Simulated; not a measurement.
Input and command of a calculation (plane waves; scalar-relativistic PAW potentials unless the input names others):

```yaml
crystal:
  lattice:
    - [0.0, 2.83175, 2.71848]
    - [2.83175, 0.0, 2.71848]
    - [2.83175, 2.83175, 0.0]
  atoms:
    - { symbol: Na, position: [0.0, 0.0, 0.0] }
    - { symbol: Cl, position: [0.5, 0.5, 0.5] }
basis:
  ecutwfc: "400 K"
kpoints:
  mp_grid: { grid: [8, 8, 8] }
hamiltonian:
  xc: pbesol
scf:
  occupations: { method: gaussian, width: 0.05 }
  max_iter: 60
output:
  forces: true
  eigenvalues: true
  stress: true
```

```bash
dft run input.yaml --threads 1 --pin off --max-ram 1228MiB --backend cpu --events-out ev --progress --plain --runs-dir out
```

Will this input run?

The program refuses it, because of a cutoff in the wrong unit (basis.ecutwfc: 420 → "400 K"). With the sound run's settings it is accepted.

Abridged log:
```
Error: inconsistent input (basis.ecutwfc, kpoints): the smallest per-k basis holds n_pw = 0 plane waves (k-point 1, counted from 0 among those solved) but the deck needs at least 9 band(s) per channel, and no run solves more bands than the smallest per-k basis has plane waves; raise basis.ecutwfc until the smallest per-k basis, which caps the automatic band count, holds at least 9 plane waves
```